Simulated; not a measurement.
Hf on a Ti site in BaTiO3, calculated

All numbers are calculated (PBEsol, no spin polarisation, no spin-orbit coupling; PAW set soft_2, 420 eV, k-mesh 2×2×2 shifted by half a step), not measured.

The relaxed host crystal (Kohn–Sham gap 2.14 eV):

```
CELL_PARAMETERS angstrom
3.94992 0.00000 0.00000
0.00000 2.82845 2.83866
0.00000 -2.82845 2.83866
ATOMIC_POSITIONS crystal
Ba 0.00000 0.00363 0.00363
Ti 0.50000 0.51648 0.51648
O 0.50000 0.98148 0.49032
O 0.50000 0.49032 0.98148
O 0.00000 0.48799 0.48799
```

Supercell of 30 atoms, rows of the matrix [[1,-1,-1],[-1,-1,-1],[0,1,-2]] times the cell vectors; Hf on a Ti site at (0.500, 0.516, 0.516) in fractions of the cell above. Atoms are relaxed at the host's cell. The cell loses 1 of its 6 Ti, so this is a heavily doped crystal.

Distances from the Hf atom (Å), by shell of the perfect crystal:

```csv
shell,perfect crystal,"relaxed, charge 0"
2 O,1.87,2.04 (2.03 to 2.05)
2 O,1.98,2.04
2 O,2.15,2.10
```

```json
{"charge": "0", "gap of the cell on the mesh (eV)": "2.39", "carriers": "none in the bands"}
```

On this mesh the host's own supercell has a gap of 2.32 eV.

Formation energy of the neutral defect: -0.80 eV, taking atoms from and to the elements' standard states (no corrections for gases), so it belongs to those chemical potentials alone.

A negative value doesn't mean that the atoms enter by themselves: with the elements as reservoirs, compounds of them would form first.

Relaxed cell at charge 0:

```
BaTiO3 Hf_Ti charge 0
1.0
     3.9499    0.0000   -5.6773
    -3.9499    0.0000   -5.6773
     0.0000    8.4854   -2.8387
Ba Hf Ti O
6 1 5 18
Direct
  0.3349 0.3309 0.6663
  0.1691 0.1638 0.3294
  0.9988 0.9970 0.0039
  0.8309 0.8349 0.6663
  0.6638 0.6691 0.3294
  0.4970 0.4988 0.0039
  0.8336 0.3336 0.6653
  0.6580 0.1580 0.3361
  0.4956 0.9956 0.9964
  0.3231 0.8231 0.6674
  0.1650 0.6650 0.3281
  0.9934 0.4934 0.0050
  0.6651 0.1651 0.8390
  0.5067 0.0067 0.4962
  0.3378 0.8378 0.1673
  0.1730 0.6730 0.8310
  0.0099 0.5099 0.4947
  0.8412 0.3412 0.1623
  0.7517 0.2517 0.4939
  0.5881 0.0881 0.1699
  0.4209 0.9209 0.8392
  0.2543 0.7543 0.5029
  0.0891 0.5891 0.1679
  0.9243 0.4243 0.8375
  0.5825 0.5993 0.6669
  0.4208 0.4233 0.3313
  0.2538 0.2552 0.0021
  0.0993 0.0825 0.6669
  0.9233 0.9208 0.3313
  0.7552 0.7538 0.0021
```

Caveats: semilocal functionals make gaps too small, which shifts levels too; small supercell, so energies and levels can be off by tenths of an eV; the atoms kept the symmetry of the start, so a distorted state could lie lower.

Timing: 4 of the runs behind this (inputs of 5 to 30 atoms) needed 3.3 to 36 s of wall time each, on 8 threads of Arm Neoverse V2. For example: PBEsol single point (30 atoms), 3.3 s; PBEsol cell relaxation (5 atoms), 16 s; PBEsol relaxation (30 atoms), 36 s. Launch command: `dft run input.yaml --threads 8 --pin off --max-ram 16384MiB --backend cpu --events-out ev --progress --plain --runs-dir out`. This isn't a like-for-like benchmark. The machines were shared, so the times are rough. The program was a development build.
